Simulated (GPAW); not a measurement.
# As (Pm-3m) in GPAW: a series of runs, part 2 of 2

GPAW 26.7.0. Earlier steps stand in the parts before.

## Step 3: Relaxation of cell and atoms, PBEsol+D3(BJ)

Contents of run.py:

```python
from ase.calculators.mixing import SumCalculator
from ase.filters import FrechetCellFilter
from ase.io import read, write
from ase.optimize import BFGS
from dftd3.ase import DFTD3
from gpaw import GPAW, PW, setup_paths

setup_paths.insert(0, '.')

atoms = read('POSCAR')

calc = GPAW(mode=PW(600),
            xc='PBEsol',
            kpts={'size': (10, 10, 10), 'gamma': True},
            occupations={'name': 'fermi-dirac', 'width': 0.05},
            nbands=9,
            convergence={'density': 1e-05, 'forces': 0.0001},
            maxiter=150,
            txt='gpaw.txt')
atoms.calc = SumCalculator([calc, DFTD3(method='pbesol', damping='d3bj')])
opt = BFGS(FrechetCellFilter(atoms), trajectory='relax.traj', logfile='-')
done = opt.run(fmax=0.02, steps=60)
calc.write('gs.gpw')
write('result.traj', atoms)
print('Converged:', done)
print('Cell:', atoms.cell.cellpar().round(4))
print('Volume:', round(atoms.get_volume(), 4))
print(atoms.get_scaled_positions().round(5))
```

Contents of POSCAR:

```
As
1.0
    2.7036817444      0.0000000000      0.0000000000
    0.0000000000      2.7036817444      0.0000000000
    0.0000000000      0.0000000000      2.7036817444
As
1
Direct
    0.5000000000      0.5000000000      0.5000000000
```

Potentials or basis: PAW data sets generated in the run's folder for this functional, pw.

Started as:

```
gpaw-setup -f PBEsol As
OMP_NUM_THREADS=1 python run.py
```

gpaw.txt:

```text
__  _  _
 | _ |_)|_||  |
 |__||  | ||/\| - 26.7.0

Input parameters:
  mode=PW(ecut=600.0),
  convergence={'density': 1e-05, 'forces': 0.0001},
  kpts=MonkhorstPack(size=(10, 10, 10), gamma=True),
  maxiter=150,
  nbands=9,
  occupations=Occupations(name='fermi-dirac', width=0.05),
  xc=XC(name='PBEsol')

Diagonalizing LCAO Hamiltonian
Converting LCAO to pw mode
   .------.
  /|      |
 * |      |
 | .-As---.
 |/      /
 *------*

Atoms  # Å, Bohr magnetons
|   | symbol |        x |        y |        z |    initial magnetic moments |
|---|--------|----------|----------|----------|-----------------------------|
| 0 |     As | 1.351841 | 1.351841 | 1.351841 | ( 0.0000,  0.0000,  0.0000) |

Unit cell  # Å
| periodic |        x |        y |        z |  lengths |    angles |
|----------|----------|----------|----------|----------|-----------|
|      yes | 2.703682 | 0.000000 | 0.000000 | 2.703682 | 90.000000 |
|      yes | 0.000000 | 2.703682 | 0.000000 | 2.703682 | 90.000000 |
|      yes | 0.000000 | 0.000000 | 2.703682 | 2.703682 | 90.000000 |

Number of symmetries: 48
Symmetry operations  # r_c * U_cc + t_c -> r_c
|    | kind |            matrix            |
|----|------|------------------------------|
|  0 |  E   |  1, 0, 0,  0, 1, 0,  0, 0, 1 |
|  1 |  σ   |  1, 0, 0,  0, 1, 0,  0, 0,-1 |
|  2 |  σ   |  1, 0, 0,  0, 0, 1,  0, 1, 0 |
|  3 |  C4  |  1, 0, 0,  0, 0, 1,  0,-1, 0 |
|  4 |  C4  |  1, 0, 0,  0, 0,-1,  0, 1, 0 |
|  5 |  σ   |  1, 0, 0,  0, 0,-1,  0,-1, 0 |
|  6 |  σ   |  1, 0, 0,  0,-1, 0,  0, 0, 1 |
|  7 |  C2  |  1, 0, 0,  0,-1, 0,  0, 0,-1 |
|  8 |  σ   |  0, 1, 0,  1, 0, 0,  0, 0, 1 |
[... 148 lines left out ...]
SCF iterations
|iter     | |      energy | eigst |  dens |force |
|---------|-|-------------|-------|-------|------|
|iter:   1| |   -5.038961 | -0.77 |       |      |
|iter:   2| |   -5.039574 | -3.26 | -1.32 |      |
|iter:   3| |   -5.039333c| -4.26 | -1.34 |      |
|iter:   4| |   -5.039287c| -4.89 | -1.87 |      |
|iter:   5| |   -5.039275c| -6.03 | -2.97 |      |
|iter:   6| |   -5.039276c| -8.43c| -3.86 |      |
|iter:   7| |   -5.039276c| -7.49c| -4.26 |      |
|iter:   8| |   -5.039276c| -9.06c| -5.78c|      |
|iter:   9| |   -5.039276c|-10.20c| -6.40c|-24.18c|

Converged in 9 steps
Energy contributions relative to reference atoms: (reference = -61459.443079)

Energy contributions:
  Kinetic:           6.954133
  Coulomb:          -6.616395
  Zero:             -0.010345
  External:          0.000000
  Xc:               -5.365396
  Entropy:          -0.002545
  Spinorbit:         0.000000
  ----------------------------
  Free energy:      -5.040548
  Extrapolated:     -5.039276
[... 17 lines left out ...]
No gap
No difference between direct/indirect transitions

Stress tensor  # eV/Ang^3
|         x |         y |        z |
|-----------|-----------|----------|
|  0.009242 | -0.000000 | 0.000000 |
| -0.000000 |  0.009242 | 0.000000 |
|  0.000000 |  0.000000 | 0.009242 |

Forces  # eV/Ang
|       x |       y |       z |
|---------|---------|---------|
| 0.00000 | 0.00000 | 0.00000 |  # As   0

Interpolating wave functions to new cell

       As

Atoms  # Å, Bohr magnetons
|   | symbol |        x |        y |        z |    initial magnetic moments |
[... 184 lines left out ...]
Converged in 9 steps
Energy contributions relative to reference atoms: (reference = -61459.443079)

Energy contributions:
  Kinetic:           8.419360
  Coulomb:          -7.787505
  Zero:             -0.011803
  External:          0.000000
  Xc:               -5.659078
  Entropy:          -0.002626
  Spinorbit:         0.000000
  ----------------------------
  Free energy:      -5.041651
  Extrapolated:     -5.040338
[... 20 lines left out ...]
Stress tensor  # eV/Ang^3
|         x |         y |         z |
|-----------|-----------|-----------|
| -0.004986 | -0.000000 |  0.000000 |
| -0.000000 | -0.004986 |  0.000000 |
|  0.000000 |  0.000000 | -0.004986 |

Forces  # eV/Ang
|       x |        y |       z |
|---------|----------|---------|
| 0.00000 | -0.00000 | 0.00000 |  # As   0

Interpolating wave functions to new cell

       As

Atoms  # Å, Bohr magnetons
|   | symbol |        x |        y |        z |    initial magnetic moments |
|---|--------|----------|----------|----------|-----------------------------|
| 0 |     As | 1.326929 | 1.326929 | 1.326929 | ( 0.0000,  0.0000,  0.0000) |

Unit cell  # Å
| periodic |        x |         y |         z |  lengths |    angles |
|----------|----------|-----------|-----------|----------|-----------|
|      yes | 2.653858 |  0.000000 | -0.000000 | 2.653858 | 90.000000 |
|      yes | 0.000000 |  2.653858 | -0.000000 | 2.653858 | 90.000000 |
|      yes | 0.000000 | -0.000000 |  2.653858 | 2.653858 | 90.000000 |

Number of symmetries: 48
Symmetry operations  # r_c * U_cc + t_c -> r_c
|    | kind |            matrix            |
|----|------|------------------------------|
|  0 |  E   |  1, 0, 0,  0, 1, 0,  0, 0, 1 |
|  1 |  σ   |  1, 0, 0,  0, 1, 0,  0, 0,-1 |
|  2 |  σ   |  1, 0, 0,  0, 0, 1,  0, 1, 0 |
|  3 |  C4  |  1, 0, 0,  0, 0, 1,  0,-1, 0 |
|  4 |  C4  |  1, 0, 0,  0, 0,-1,  0, 1, 0 |
|  5 |  σ   |  1, 0, 0,  0, 0,-1,  0,-1, 0 |
|  6 |  σ   |  1, 0, 0,  0,-1, 0,  0, 0, 1 |
|  7 |  C2  |  1, 0, 0,  0,-1, 0,  0, 0,-1 |
|  8 |  σ   |  0, 1, 0,  1, 0, 0,  0, 0, 1 |
[... 148 lines left out ...]
SCF iterations
|iter     | |      energy | eigst |  dens |force |
|---------|-|-------------|-------|-------|------|
|iter:   1| |   -5.043914 | -1.89 |       |      |
|iter:   2| |   -5.042571 | -4.81 | -1.63 |      |
|iter:   3| |   -5.032558 | -3.62 | -1.66 |      |
|iter:   4| |   -5.031987 | -4.63 | -2.37 |      |
|iter:   5| |   -5.031971c| -5.62 | -2.95 |      |
|iter:   6| |   -5.031971c| -8.63c| -4.13 |      |
|iter:   7| |   -5.031971c| -8.51c| -4.65 |      |
|iter:   8| |   -5.031971c|-10.08c| -5.88c|      |
|iter:   9| |   -5.031971c|-11.12c| -6.47c|-26.40c|

Converged in 9 steps
Energy contributions relative to reference atoms: (reference = -61459.443079)

Energy contributions:
  Kinetic:          10.312048
  Coulomb:          -9.302098
  Zero:             -0.013706
  External:          0.000000
  Xc:               -6.026936
  Entropy:          -0.002558
  Spinorbit:         0.000000
  ----------------------------
  Free energy:      -5.033250
  Extrapolated:     -5.031971
[... 20 lines left out ...]
Stress tensor  # eV/Ang^3
|         x |         y |         z |
|-----------|-----------|-----------|
| -0.024486 |  0.000000 |  0.000000 |
|  0.000000 | -0.024486 | -0.000000 |
|  0.000000 | -0.000000 | -0.024486 |

Forces  # eV/Ang
|        x |       y |        z |
|----------|---------|----------|
| -0.00000 | 0.00000 | -0.00000 |  # As   0

Interpolating wave functions to new cell

       As

Atoms  # Å, Bohr magnetons
|   | symbol |        x |        y |        z |    initial magnetic moments |
|---|--------|----------|----------|----------|-----------------------------|
| 0 |     As | 1.327892 | 1.327892 | 1.327892 | ( 0.0000,  0.0000,  0.0000) |

Unit cell  # Å
| periodic |        x |         y |         z |  lengths |    angles |
|----------|----------|-----------|-----------|----------|-----------|
|      yes | 2.655783 | -0.000000 | -0.000000 | 2.655783 | 90.000000 |
|      yes | 0.000000 |  2.655783 | -0.000000 | 2.655783 | 90.000000 |
|      yes | 0.000000 | -0.000000 |  2.655783 | 2.655783 | 90.000000 |

Number of symmetries: 48
Symmetry operations  # r_c * U_cc + t_c -> r_c
|    | kind |            matrix            |
|----|------|------------------------------|
|  0 |  E   |  1, 0, 0,  0, 1, 0,  0, 0, 1 |
|  1 |  σ   |  1, 0, 0,  0, 1, 0,  0, 0,-1 |
|  2 |  σ   |  1, 0, 0,  0, 0, 1,  0, 1, 0 |
|  3 |  C4  |  1, 0, 0,  0, 0, 1,  0,-1, 0 |
|  4 |  C4  |  1, 0, 0,  0, 0,-1,  0, 1, 0 |
|  5 |  σ   |  1, 0, 0,  0, 0,-1,  0,-1, 0 |
|  6 |  σ   |  1, 0, 0,  0,-1, 0,  0, 0, 1 |
|  7 |  C2  |  1, 0, 0,  0,-1, 0,  0, 0,-1 |
|  8 |  σ   |  0, 1, 0,  1, 0, 0,  0, 0, 1 |
[... 148 lines left out ...]
SCF iterations
|iter     | |      energy | eigst |  dens |force |
|---------|-|-------------|-------|-------|------|
|iter:   1| |   -5.032999 | -4.14 |       |      |
|iter:   2| |   -5.032992 | -7.06 | -2.78 |      |
|iter:   3| |   -5.032938c| -5.91 | -2.81 |      |
|iter:   4| |   -5.032934c| -6.93 | -3.52 |      |
|iter:   5| |   -5.032934c| -7.87c| -4.10 |      |
|iter:   6| |   -5.032934c| -9.06c| -5.28c|      |
|iter:   7| |   -5.032934c|-10.20c| -5.79c|-24.95c|

Converged in 7 steps
Energy contributions relative to reference atoms: (reference = -61459.443079)

Energy contributions:
  Kinetic:          10.171787
  Coulomb:          -9.189684
  Zero:             -0.013563
  External:          0.000000
  Xc:               -6.000190
  Entropy:          -0.002568
  Spinorbit:         0.000000
  ----------------------------
  Free energy:      -5.034218
  Extrapolated:     -5.032934
[... 20 lines left out ...]
Stress tensor  # eV/Ang^3
|         x |         y |         z |
|-----------|-----------|-----------|
| -0.022999 | -0.000000 | -0.000000 |
| -0.000000 | -0.022999 |  0.000000 |
| -0.000000 |  0.000000 | -0.022999 |

Forces  # eV/Ang
|        x |        y |        z |
|----------|----------|----------|
| -0.00000 | -0.00000 | -0.00000 |  # As   0

# Writing to gs.gpw (mode='')
```

Wall time 14 s (1 thread of Arm Neoverse V2, shared host); peak memory 0.17 GiB.

What came out:

```yaml
Free_energy: -5.4563 eV
Relaxed_volume: 18.73 Å³/atom
Relaxed_cell: a = 2.656 Å, b = 2.656 Å, c = 2.656 Å, α = 90.00°, β = 90.00°, γ = 90.00°
Space_group_after_relaxing_to_0.05_Å: Pm-3m (No. 221)
Energy_gained_by_relaxing: 16.2 meV/atom
Ionic_steps: 4
Pressure_after_relaxing: 0.0 GPa
Band_gap_on_the_k_mesh: none (metal or under the smearing width)
Dispersion_energy_per_atom: -0.422 eV
```

Step by step:
```tsv
step	energy change (eV)	largest force (eV/Å)	pressure (GPa)	volume (Å³)
1	0.0000	0.0000	-4.78	19.76
2	-0.0115	0.0000	-2.68	19.27
3	-0.0162	0.0000	0.21	18.69
4	-0.0162	0.0000	-0.01	18.73
```

Final structure:
```
As
1.0
     2.65578    0.00000    0.00000
     0.00000    2.65578    0.00000
     0.00000    0.00000    2.65578
As
1
Direct
  0.50000 0.50000 0.50000
```

Levels at points of the mesh, in eV from the Fermi level:
| k point | band 1 | band 2 | band 3 | band 4 | band 5 |
| --- | --- | --- | --- | --- | --- |
| (0.00, 0.00, 0.00) | -15.45 | 4.42 | 4.42 | 4.42 | 8.68 |
| (0.50, 0.00, 0.00) | -12.05 | -7.37 | 6.91 | 6.91 | 11.59 |
| (0.50, 0.50, 0.00) | -8.48 | -4.50 | -4.50 | 2.22 | 9.27 |
| (0.50, 0.50, 0.50) | -4.48 | -1.87 | -1.87 | -1.87 | 5.87 |

Caveat: the real-space grid changes only in steps as the cell moves; pairwise dispersion overbinds metals, which lowers pressure and volume.

## Step 4: Relaxation of cell and atoms, PBEsol+D4

Edit run.py of step 3 so:

```diff
@@ -4,3 +4,3 @@
 from ase.optimize import BFGS
-from dftd3.ase import DFTD3
+from dftd4.ase import DFTD4
 from gpaw import GPAW, PW, setup_paths
@@ -9,3 +9,3 @@
 
-atoms = read('POSCAR')
+atoms = read('As.xyz')
 
@@ -19,3 +19,3 @@
             txt='gpaw.txt')
-atoms.calc = SumCalculator([calc, DFTD3(method='pbesol', damping='d3bj')])
+atoms.calc = SumCalculator([calc, DFTD4(method='pbesol')])
 opt = BFGS(FrechetCellFilter(atoms), trajectory='relax.traj', logfile='-')
```

Contents of As.xyz:

```xyz
1
Lattice="2.7036817444 0.0000000000 0.0000000000 0.0000000000 2.7036817444 0.0000000000 0.0000000000 0.0000000000 2.7036817444" Properties=species:S:1:pos:R:3 pbc="T T T"
As     1.3518408722      1.3518408722      1.3518408722
```

Started as:

```
gpaw-setup -f PBEsol As
OMP_NUM_THREADS=1 python run.py
```

Run time: 13 s. Hardware: 1 thread of Arm Neoverse V2, shared host; peak memory 0.15 GiB.

It converged, with:

```
Free energy                            : -5.3275 eV
Relaxed volume                         : 18.96 Å³/atom
Relaxed cell                           : a = 2.666 Å, b = 2.666 Å, c = 2.666 Å, α = 90.00°, β = 90.00°, γ = 90.00°
Space group after relaxing (to 0.05 Å) : Pm-3m (No. 221)
Energy gained by relaxing              : 9.1 meV/atom
Ionic steps                            : 3
Pressure after relaxing                : 0.1 GPa
Band gap on the k mesh                 : none (metal or under the smearing width)
Dispersion energy per atom             : -0.289 eV
```

Step by step:
| step | energy change (eV) | largest force (eV/Å) | pressure (GPa) | volume (Å³) |
| --- | --- | --- | --- | --- |
| 1 | 0.0000 | 0.0000 | -3.61 | 19.76 |
| 2 | -0.0065 | 0.0000 | -1.99 | 19.39 |
| 3 | -0.0091 | 0.0000 | 0.11 | 18.96 |

Final structure:
```cif
data_structure
_symmetry_space_group_name_H-M 'P 1'
_symmetry_Int_Tables_number 1
_cell_length_a 2.6664
_cell_length_b 2.6664
_cell_length_c 2.6664
_cell_angle_alpha 90.000
_cell_angle_beta 90.000
_cell_angle_gamma 90.000
_cell_volume 18.96
loop_
_atom_site_label
_atom_site_type_symbol
_atom_site_fract_x
_atom_site_fract_y
_atom_site_fract_z
_atom_site_occupancy
As1 As 0.50000 0.50000 0.50000 1
```

Levels at points of the mesh, in eV from the Fermi level:
| k point | band 1 | band 2 | band 3 | band 4 | band 5 |
| --- | --- | --- | --- | --- | --- |
| (0.00, 0.00, 0.00) | -15.33 | 4.37 | 4.37 | 4.37 | 8.67 |
| (0.50, 0.00, 0.00) | -11.99 | -7.26 | 6.82 | 6.82 | 11.55 |
| (0.50, 0.50, 0.00) | -8.49 | -4.44 | -4.44 | 2.27 | 9.13 |
| (0.50, 0.50, 0.50) | -4.57 | -1.84 | -1.84 | -1.84 | 5.89 |

Caveat: the real-space grid changes only in steps as the cell moves; pairwise dispersion overbinds metals, which lowers pressure and volume.

## Step 5: Single point, LDA

Contents of run.py:

```python
from ase.dft.bandgap import bandgap
from ase.io import read, write
from ase.units import GPa
from gpaw import GPAW, PW

atoms = read('As.cif')

calc = GPAW(mode=PW(400),
            xc='LDA',
            kpts={'size': (8, 8, 8), 'gamma': True},
            occupations={'name': 'fermi-dirac', 'width': 0.05},
            nbands=9,
            maxiter=120,
            txt='gpaw.txt')
atoms.calc = calc
energy = atoms.get_potential_energy()
forces = atoms.get_forces()
stress = atoms.get_stress()
calc.write('gs.gpw')
write('result.traj', atoms)
print(f'Energy: {energy:.6f} eV')
print('Forces (eV/A):')
print(forces.round(4))
print('Stress (GPa):', (stress / GPa).round(3))
print('Fermi level:', round(calc.get_fermi_level(), 4), 'eV')
print(f'Gap: {bandgap(calc)[0]:.4f} eV, direct: {bandgap(calc, direct=True)[0]:.4f} eV')
```

Contents of As.cif:

```cif
data_As
_cell_length_a 2.70368174
_cell_length_b 2.70368174
_cell_length_c 2.70368174
_cell_angle_alpha 90.00000000
_cell_angle_beta 90.00000000
_cell_angle_gamma 90.00000000
_space_group_name_H-M_alt 'P1'
_space_group_name_Hall 'P 1'
_space_group_IT_number 1
loop_
_space_group_symop_operation_xyz
'x,y,z'
loop_
_atom_site_label
_atom_site_type_symbol
_atom_site_symmetry_multiplicity
_atom_site_Wyckoff_symbol
_atom_site_fract_x
_atom_site_fract_y
_atom_site_fract_z
_atom_site_occupancy
As1 As 1 a 0.5000000000 0.5000000000 0.5000000000 1
```

Potentials or basis: the program's PAW data sets (release 1.2.1) made for this functional, pw.

Started as:

```
OMP_NUM_THREADS=1 python run.py
```

gpaw.txt:

```text
__  _  _
 | _ |_)|_||  |
 |__||  | ||/\| - 26.7.0

Input parameters:
  mode=PW(ecut=400.0),
  kpts=MonkhorstPack(size=(8, 8, 8), gamma=True),
  maxiter=120,
  nbands=9,
  occupations=Occupations(name='fermi-dirac', width=0.05),
  xc=XC(name='LDA')

Diagonalizing LCAO Hamiltonian
Converting LCAO to pw mode
   .------.
  /|      |
 * |  As  |
 | .------.
 |/      /
 *------*

Atoms  # Å, Bohr magnetons
|   | symbol |        x |        y |        z |    initial magnetic moments |
|---|--------|----------|----------|----------|-----------------------------|
| 0 |     As | 1.351841 | 1.351841 | 1.351841 | ( 0.0000,  0.0000,  0.0000) |

Unit cell  # Å
| periodic |        x |        y |        z |  lengths |    angles |
|----------|----------|----------|----------|----------|-----------|
|      yes | 2.703682 | 0.000000 | 0.000000 | 2.703682 | 90.000000 |
|      yes | 0.000000 | 2.703682 | 0.000000 | 2.703682 | 90.000000 |
|      yes | 0.000000 | 0.000000 | 2.703682 | 2.703682 | 90.000000 |

Number of symmetries: 48
Symmetry operations  # r_c * U_cc + t_c -> r_c
|    | kind |            matrix            |
|----|------|------------------------------|
|  0 |  E   |  1, 0, 0,  0, 1, 0,  0, 0, 1 |
|  1 |  σ   |  1, 0, 0,  0, 1, 0,  0, 0,-1 |
|  2 |  σ   |  1, 0, 0,  0, 0, 1,  0, 1, 0 |
|  3 |  C4  |  1, 0, 0,  0, 0, 1,  0,-1, 0 |
|  4 |  C4  |  1, 0, 0,  0, 0,-1,  0, 1, 0 |
|  5 |  σ   |  1, 0, 0,  0, 0,-1,  0,-1, 0 |
|  6 |  σ   |  1, 0, 0,  0,-1, 0,  0, 0, 1 |
|  7 |  C2  |  1, 0, 0,  0,-1, 0,  0, 0,-1 |
|  8 |  σ   |  0, 1, 0,  1, 0, 0,  0, 0, 1 |
[... 125 lines left out ...]
  Trust region scale: 1.0
  Backstep threshold: 4.0
  History deletion threshold: 6.0
  Fourier metric: weight=20.0, sigma=0.015

occupation numbers:
  Fermi-Dirac:
    width: 0.0500  # eV

poisson solver:
  ecut: 3200.0  # eV

xc functional:
  name: None

convergence criteria:
- Maximum [total energy] change in last 3 cyles: 0.0005 eV / valence electron
- Maximum integral of absolute [dens]ity change: 0.0001 electrons / valence electron
- Maximum integral of absolute [eigenst]ate change: 4e-08 eV^2 / valence electron
maximum number of iterations: 120

SCF iterations
|iter     | |      energy | eigst |  dens |
|---------|-|-------------|-------|-------|
|iter:   1| |   -5.295810 | -0.77 |       |
|iter:   2| |   -5.296077 | -3.23 | -1.35 |
|iter:   3| |   -5.293186 | -4.68 | -1.37 |
|iter:   4| |   -5.292822 | -5.10 | -1.90 |
|iter:   5| |   -5.292815c| -6.27 | -3.08 |
|iter:   6| |   -5.292815c| -8.27c| -3.76 |
|iter:   7| |   -5.292815c| -7.82c| -4.19c|

Converged in 7 steps
Energy contributions relative to reference atoms: (reference = -61419.907824)

Energy contributions:
  Kinetic:           8.204949
  Coulomb:          -7.761479
  Zero:             -0.009350
  External:          0.000000
  Xc:               -5.723359
  Entropy:          -0.007154
  Spinorbit:         0.000000
  ----------------------------
  Free energy:      -5.296392
  Extrapolated:     -5.292815

dipole moment: (-0.000003, -0.000003, -0.000003)  # |e|*Ang

Fermi level: 7.254
Eigenvalues  # (at kpt = [0.000, 0.000, 0.000])
| band index |      eig [eV] | occ [0-2] |
|------------|---------------|-----------|
|          0 |        -7.695 |     2.000 |
|          1 |        11.423 |     0.000 |
|          2 |        11.423 |     0.000 |
|          3 |        11.423 |     0.000 |
|          4 |        15.985 |     0.000 |
|          5 |        15.985 |     0.000 |
|          6 |        17.710 |     0.000 |
|          7 |        32.976 |     0.000 |
|          8 |        34.399 |     0.000 |

No gap
No difference between direct/indirect transitions

Forces  # eV/Ang
|        x |       y |        z |
|----------|---------|----------|
| -0.00000 | 0.00000 | -0.00000 |  # As   0

Stress tensor  # eV/Ang^3
|        x |        y |        z |
|----------|----------|----------|
| 0.012713 | 0.000000 | 0.000000 |
| 0.000000 | 0.012713 | 0.000000 |
| 0.000000 | 0.000000 | 0.012713 |

# Writing to gs.gpw (mode='')
```

stdout:

```text
Energy: -5.292815 eV
Forces (eV/A):
[[-0.  0. -0.]]
Stress (GPa): [2.037 2.037 2.037 0.    0.    0.   ]
Fermi level: 7.2538 eV
Gap: 0.0000 eV, direct: 0.0000 eV
```

Run time: 2.4 s. Hardware: 1 thread of Arm Neoverse V2, shared host; peak memory 0.12 GiB.

These settings aren't checked as converged: the numbers below hold their error.

What came out:

* Free energy: -5.2964 eV
* Pressure: -2.0 GPa
* Band gap on the k mesh: none (metal or under the smearing width)

Caveat: the cutoff is short for stress and forces, so pressures can be off by a GPa or more.

## Step 6: Summary

| level | gap on the mesh (eV) | pressure (GPa) | relaxed volume (Å³/atom) |
| --- | --- | --- | --- |
| PBEsol | none | 0.0 | 19.43 |
| PBEsol+D3(BJ) | none | 0.0 | 18.73 |
| PBEsol+D4 | none | 0.1 | 18.96 |

Alike in all rows: task relaxation of cell and atoms; potentials or basis PAW data sets generated in the run's folder for this functional, pw; no spin polarisation; cell relaxed; k mesh 10 × 10 × 10; cutoff (eV) 600; smearing fermi-dirac 0.05 eV.

Caveats: the real-space grid changes only in steps as the cell moves; pairwise dispersion overbinds metals, which lowers pressure and volume (some runs).

Absolute energies hang on the potentials; compare differences alone.
